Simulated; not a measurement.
Ni2Ge: relaxed-ion elastic tensor

These are results of DFT PBE, scalar-relativistic, plane waves, PAW, not measurements. Settings: 420 eV plane-wave cutoff, Γ-centred 12×12×8 mesh, Fermi-Dirac smearing of 0.15 eV. No spin polarisation.

Equilibrium structure at this level:
```
Ni Ge
1.0
     4.03030    0.00000    0.00000
    -2.01515    3.49035    0.00000
     0.00000    0.00000    5.10547
Ni Ge
4 2
Cartesian
  2.0152 1.1634 1.2764
  0.0000 2.3269 3.8291
  0.0000 0.0000 0.0000
  0.0000 0.0000 2.5527
  2.0152 1.1634 3.8291
  0.0000 2.3269 1.2764
```

It was relaxed at this level from a Materials Project cell. In a metal, frequencies and elastic constants depend on the k mesh and the smearing, soft modes and shear constants most.

(1) Give the relaxed-ion elastic constants (GPa, Voigt order xx yy zz yz xz xy, on the Cartesian axes of the cell above).

(2) Is the crystal stable against homogeneous strain?

(3) And the moduli of a polycrystal (Hill averages)?

## Answers

(1)
```
261.0 194.2  96.8   0.0   0.0   0.0
194.2 261.0  96.8   0.0   0.0   0.0
 96.9  96.9 272.5   0.0   0.0   0.0
  0.0   0.0   0.0  34.9   0.0   0.0
  0.0   0.0   0.0   0.0  34.9   0.0
  0.0   0.0   0.0   0.0   0.0  33.4
```

(2) Yes: the least eigenvalue of the tensor is 33.4 GPa.

(3) B = 173 GPa, G = 44 GPa, E = 121 GPa, ν = 0.38.

Cost: the PBE elastic-constant run behind this (6 atoms in its input) took 14 min on one thread of Intel Xeon 6975P-C (Granite Rapids), with a peak memory of 1.3 GiB. Launch command: `dft run input.yaml --threads 1 --pin off --max-ram 2560MiB --backend cpu --events-out ev --progress --plain --runs-dir out`. The host was shared, so the time is rough. The program was a development build.
